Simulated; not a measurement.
Si3N4 with sulfur replacing N — gradients and hyperfine constants around a point defect

Defect: sulfur replacing N, neutral cell, 56 atoms; a supercell of Si3N4 (space group P31c) built from a computed structure from the Materials Project (it need not be an observed phase), with the ions relaxed around the defect (PBE).

```cif
data_structure
_symmetry_space_group_name_H-M 'P 1'
_symmetry_Int_Tables_number 1
_cell_length_a 7.7522
_cell_length_b 7.7522
_cell_length_c 11.2377
_cell_angle_alpha 90.000
_cell_angle_beta 90.000
_cell_angle_gamma 120.000
_cell_volume 584.88
loop_
_atom_site_label
_atom_site_type_symbol
_atom_site_fract_x
_atom_site_fract_y
_atom_site_fract_z
_atom_site_occupancy
Si1 Si 0.07437 0.56999 0.09814 1
Si2 Si 0.08684 0.57355 0.59994 1
Si3 Si 0.48265 0.91759 0.09680 1
Si4 Si 0.49021 0.91904 0.59912 1
Si5 Si 0.91731 0.16952 0.49665 1
Si6 Si 0.90751 0.16826 0.99287 1
Si7 Si 0.57012 0.07747 0.35072 1
Si8 Si 0.56591 0.08205 0.84771 1
Si9 Si 0.04304 0.22550 0.23891 1
Si10 Si 0.08812 0.25656 0.74521 1
Si11 Si 0.16584 0.91482 0.24726 1
Si12 Si 0.16987 0.91759 0.74657 1
Si13 Si 0.43664 0.52873 0.07243 1
Si14 Si 0.43516 0.51766 0.59851 1
Si15 Si 0.73328 0.81815 0.24552 1
Si16 Si 0.74889 0.83717 0.74576 1
Si17 Si 0.92729 0.49058 0.35124 1
Si18 Si 0.91921 0.49044 0.84716 1
Si19 Si 0.53881 0.44017 0.36342 1
Si20 Si 0.51706 0.43064 0.83969 1
Si21 Si 0.84455 0.75526 0.49982 1
Si22 Si 0.83492 0.75139 0.99219 1
Si23 Si 0.25947 0.08928 0.49654 1
Si24 Si 0.25017 0.09324 0.99822 1
S25 S 0.34082 0.33731 0.21890 1
N26 N 0.34517 0.39232 0.73151 1
N27 N 0.04815 0.65614 0.23625 1
N28 N 0.04879 0.65950 0.73517 1
N29 N 0.39921 0.34645 0.48971 1
N30 N 0.39012 0.34760 0.97149 1
N31 N 0.60365 0.94770 0.23455 1
N32 N 0.61025 0.95545 0.73553 1
N33 N 0.00862 0.00726 0.49905 1
N34 N 0.99602 0.00373 0.99367 1
N35 N 0.00093 0.31483 0.36925 1
N36 N 0.00018 0.32019 0.86878 1
N37 N 0.98257 0.98162 0.24691 1
N38 N 0.00200 0.00348 0.74607 1
N39 N 0.67685 0.33166 0.32662 1
N40 N 0.67000 0.33345 0.81422 1
N41 N 0.67948 0.68625 0.11347 1
N42 N 0.68707 0.68736 0.62054 1
N43 N 0.65906 0.04232 0.48589 1
N44 N 0.65020 0.04334 0.98313 1
N45 N 0.96230 0.61554 0.48623 1
N46 N 0.95256 0.61313 0.98293 1
N47 N 0.32510 0.66798 0.06169 1
N48 N 0.33661 0.66882 0.56849 1
N49 N 0.97400 0.31565 0.11834 1
N50 N 0.00268 0.32145 0.61945 1
N51 N 0.31899 0.99661 0.37173 1
N52 N 0.31656 0.00492 0.87072 1
N53 N 0.69302 0.68998 0.37638 1
N54 N 0.68301 0.68236 0.86704 1
N55 N 0.30883 0.99103 0.11771 1
N56 N 0.31994 0.99994 0.62044 1
```

Sites (sets of like atoms) are named by element and the number of their first atom in this list.

The defect sits at fractional position (0.3408, 0.3373, 0.2189).

Computed with an electronic-structure code: DFT, PBE, plane waves and PAW, scalar-relativistic, collinear spin, 420 eV cutoff, Γ-centred 3×3×2 k-points, Fermi–Dirac smearing 0.01 eV. Start moments as typed (μB): 1 on each S, none on the rest.

Conventions: |V_zz| ≥ |V_yy| ≥ |V_xx|, η = (V_xx − V_yy)/V_zz, C_Q = eQV_zz/h.

Moments used: Q(33S) = -69.40 mb; Q(14N) = 20.44 mb. A dash for C_Q marks nuclei without such a moment.

A_iso = (2μ₀/3) g_e μB g_N μN ρ_s(0)/(2S h), the Fermi-contact part, from the all-electron spin density at the nucleus; none is given for heavy atoms that carry spin.

The last gradient column comes from a run on the pure host: its own cell of 28 atoms at the same lattice, PBE, 4×4×5 k-points, ions relaxed with PBE. Small differences can come from the two k-meshes. Its pressure is 5 GPa.

Problem. List the sites by distance from the defect with their parameters.

Solution. The cell carries 1 unpaired electron (S = 1/2).

| site | atoms alike | distance (Å) | V_zz (10²¹ V/m²) | η | C_Q (MHz) | V_zz (η) in the pure host | m (μB) | A_iso (MHz) |
| --- | --- | --- | --- | --- | --- | --- | --- | --- |
| S | 1 | 0.00 | -9.05 | 0.28 | 15.2 | N -4.52 (0.12) | 0.05 | 7.1 (33S) |
| Si9 | 1 | 2.03 | 4.02 | 0.09 | – | 0.88 (0.72) | 0.01 | -20.4 (29Si) |
| Si13 | 1 | 2.09 | 4.86 | 0.51 | – | 1.57 (0.95) | 0.02 | -157.4 (29Si) |
| Si19 | 1 | 2.10 | 1.51 | 0.27 | – | 1.57 (0.95) | 0.04 | -310.3 (29Si) |
| N37 | 1 | 2.79 | -5.06 | 0.52 | -2.50 | -5.48 (0.00) | 0.00 | -0.8 (14N) |
| N30 | 1 | 2.80 | -3.79 | 0.37 | -1.87 | -4.52 (0.12) | 0.00 | 4.8 (14N) |
| N55 | 1 | 2.81 | -4.71 | 0.14 | -2.33 | -4.36 (0.11) | 0.00 | 2.6 (14N) |
| Si11 | 1 | 2.87 | -0.82 | 0.67 | – | 0.88 (0.72) | 0.00 | -2.0 (29Si) |
| N39 | 1 | 2.89 | -3.71 | 0.45 | -1.84 | -3.78 (0.00) | 0.00 | 2.8 (14N) |
| N41 | 1 | 2.92 | -4.07 | 0.39 | -2.01 | -4.36 (0.11) | 0.00 | 2.3 (14N) |
| Si24 | 1 | 2.98 | 1.22 | 0.82 | – | 0.88 (0.72) | 0.01 | -39.4 (29Si) |
| N49 | 1 | 2.99 | -4.55 | 0.18 | -2.25 | -4.36 (0.11) | 0.02 | 9.9 (14N) |
| Si16 | 1 | 6.41 | 0.95 | 0.42 | – | 0.88 (0.72) | 0.00 | -8.5 (29Si) |
| N32 | 1 | 6.84 | -4.43 | 0.15 | -2.19 | -4.52 (0.12) | 0.00 | 0.4 (14N) |

The nearest sites are listed, then the nearest (where missing) and the farthest of each element: 14 of 56 sites, with |V_zz| up to 5.56 on the others.

Against the pure host, among the host's own atoms, the gradient tensor moves most on Si13 at 2.09 Å, by 4.04 along its most changed direction (V_zz from 1.57 to 4.86); on N32, the farthest listed (6.84 Å), it moves by 0.36. On Si9, Si19 and Si11 the largest value lies along another axis than in the host, so the two V_zz can't be compared directly.

The impurity has 3 Si at 2.03–2.10 Å. It stands 0.4 Å off the host's site.

The defect repeats with the cell of 56 atoms, so it feels its images. Si16 and N32 lie about as near to a second image as to the first, so V_zz and η there (zeros too) aren't those beside a lone defect. The gap on the mesh is only 0.21 eV, so the electronic state itself may be unsound. With a gap of 0.2 eV on this mesh, small gradients can still move by 0.1 × 10²¹ V/m² or more as the k-mesh gets denser. The cell keeps the host's lattice, and with the defect in it the PBE pressure is 10 GPa. The run lost most of its start moments on S; a state with other moments may lie lower. Semilocal functionals spread defect spins too far and underestimate core polarisation.

Time and hardware: of two timed runs behind this (inputs of 28 to 56 atoms), the shorter took 59 s of wall time and the longer 6.4 min, on 4 threads of Arm Neoverse N1 or Intel Xeon 6975P-C (Granite Rapids). Launch command: `dft run input.yaml --threads 4 --pin off --max-ram 8192MiB --backend cpu --events-out ev --progress --plain --runs-dir out`. The machines were shared, so the times are rough. The program was a development build.
